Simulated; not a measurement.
Perturbing SnSe

Base: an entry of the Crystallography Open Database (COD), whose atoms a relaxation with PBE at fixed cell left in place.

```
CELL_PARAMETERS angstrom
0.00000 3.01000 3.01000
3.01000 0.00000 3.01000
3.01000 3.01000 0.00000
ATOMIC_POSITIONS crystal
Sn 0.00000 0.00000 0.00000
Se 0.50000 0.50000 0.50000
```

Sites (sets of like atoms) are named by element and the number of their first atom in this list.

Computed with an electronic-structure code: DFT, PBE, plane waves and PAW, scalar-relativistic, 420 eV cutoff, Γ-centred 13×13×13 k-points, Fermi–Dirac smearing 0.02 eV.

Question: Variant: z stretched by 2 %, ions relaxed. What happens to the gradients (10²¹ V/m²)?

Answer: 

| site | atoms | V_zz base | η base | V_zz variant | η variant |
| --- | --- | --- | --- | --- | --- |
| Sn | 1 | 0.00 | – | 2.84 | 0.00 |
| Se | 2 | 0.00 | – | 0.17 | 0.00 |

The largest change of V_zz is on Sn, from 0.00 to 2.84.

For the variant: Without spin–orbit coupling (the program notes it for Sn) the gradients can shift by some per cent, and by up to a factor of two, as the program warns. With a gap of 0.4 eV on this mesh, the gradients can still move by some per cent as the k-mesh gets denser.

Of two timed runs behind this (inputs of 2 atoms), the shorter needed 4.1 s of wall time and the longer 7.3 s, on one thread of Intel Xeon 6975P-C (Granite Rapids). Launch command: `dft run input.yaml --threads 1 --pin off --max-ram 3072MiB --backend cpu --events-out ev --progress --plain --runs-dir out`. The hosts were shared with other jobs. The program was a development build.
